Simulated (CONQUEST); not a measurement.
Wanted: the native input for a CONQUEST 1.3 run.

- Task: single point
- Functional: PBE
- Potentials or basis: PseudoDojo NC PBE, DZP, grid cutoff 150 Ha
- k mesh: 8 × 5 × 5
- Occupations: fermi-dirac, width 0.05 eV
- Spin: no spin polarisation
- Solver: diagonalisation
- SCF tolerance: 1e-06

TaS2:

```
CELL_PARAMETERS angstrom
3.35000 0.00000 0.00000
0.00000 5.80237 0.00000
0.00000 0.00000 5.86000
ATOMIC_POSITIONS crystal
Ta 0.49825 0.50206 0.99788
Ta 0.99825 0.00206 0.99788
S 0.49918 0.83301 0.25146
S 0.99918 0.33301 0.25146
S 0.00217 0.66233 0.75418
S 0.50217 0.16233 0.75418
```

The cell isn't the ideal one: atoms moved at random, drawn with an rms of 0.05 Å.

These files were run (other wordings do the same):

Conquest_input

```
IO.Title TaS2
IO.Coordinates coords.dat
IO.FractionalAtomicCoords T
IO.Iprint 2
IO.Iprint_init 1
General.NumberOfSpecies 2
General.PseudopotentialType hamann
AtomMove.TypeOfRun static
AtomMove.FullStress T
Grid.GridCutoff 150
DM.SolutionMethod diagon
Diag.MPMesh T
Diag.GammaCentred T
Diag.MPMeshX 8
Diag.MPMeshY 5
Diag.MPMeshZ 5
Diag.kT 0.00183747
minE.SCTolerance 1e-6
SC.MaxIters 100
IO.AtomChargeOutput T
%block ChemicalSpeciesLabel
1 180.950 Ta
2 32.070 S
%endblock
```

coords.dat

```
    6.3305825175     0.0000000000     0.0000000000
    0.0000000000    10.9648905611     0.0000000000
    0.0000000000     0.0000000000    11.0737950903
6
  0.4982490000   0.5020610000   0.9978810000 1 T T T
  0.9982490000   0.0020610000   0.9978810000 1 T T T
  0.4991770000   0.8330120000   0.2514640000 2 T T T
  0.9991770000   0.3330120000   0.2514640000 2 T T T
  0.0021670000   0.6623290000   0.7541850000 2 T T T
  0.5021670000   0.1623290000   0.7541850000 2 T T T
```

Potentials or basis: PseudoDojo NC PBE, DZP, grid cutoff 150 Ha.

Run with:

```sh
$ Conquest
```

Results of the run:

* Pressure: 10.9 GPa
* Largest force: 2.012 eV/Å
* Band gap on the k mesh: none (metal or under the smearing width)
* Mulliken charges: Ta +0.93; S -0.44, -0.49 e

Caveat: Mulliken charges move with the basis; the box holds several primitive cells, so bands are folded and the points are those of the box's own zone; the basis of atomic orbitals isn't converged, which shifts pressures, moduli and gaps.

It took 2.1 min on 1 thread of Intel(R) Xeon(R) Platinum 8275CL CPU @ 3.00GHz (Skylake/Cascade Lake), with other jobs on the host, peak memory 1.1 GiB.
